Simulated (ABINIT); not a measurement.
Crystal: ScTe.

```xyz
4
Lattice="4.1220 0.0000 0.0000 -2.0610 3.5698 0.0000 0.0000 0.0000 6.7350" Properties=species:S:1:pos:R:3 pbc="T T T"
Te    2.0610    1.1899    5.0513
Te    0.0000    2.3798    1.6838
Sc    0.0000    0.0000    3.3675
Sc    0.0000    0.0000    0.0000
```

Base run:

| Property | Result |
| --- | --- |
| Program | ABINIT 10.8.3 (patched build) |
| Functional | LDA |
| Potentials or basis | PseudoDojo NC SR LDA v0.4.1 standard |
| Cutoff | 1088 eV |
| k mesh | 6 × 6 × 3 |
| Occupations | fermi-dirac, width 0.05 eV |
| Spin | no spin polarisation |

Its results: band gap on the k mesh none (metal or under the smearing width); pressure -2.3 GPa.

Question: The run is repeated on the same cell with these changes: functional from LDA to PBE; potentials or basis from PseudoDojo NC SR LDA v0.4.1 standard to PseudoDojo NC SR PBE v0.4.1 standard; cutoff from 1088 eV to 952 eV. What comes out?

Answer: Band gap on the k mesh none (metal or under the smearing width); pressure 2.8 GPa.

Wall time of the runs with 4 atoms in the input: PBE single point, 3.3 min on one thread of Arm Neoverse V2; LDA single point, 5.3 min on one thread of Arm Neoverse V1. Launch command: `abinit run.abi > log 2>&1`. Each time covers all that its run computed. The hosts were shared with other jobs, which can slow a run.
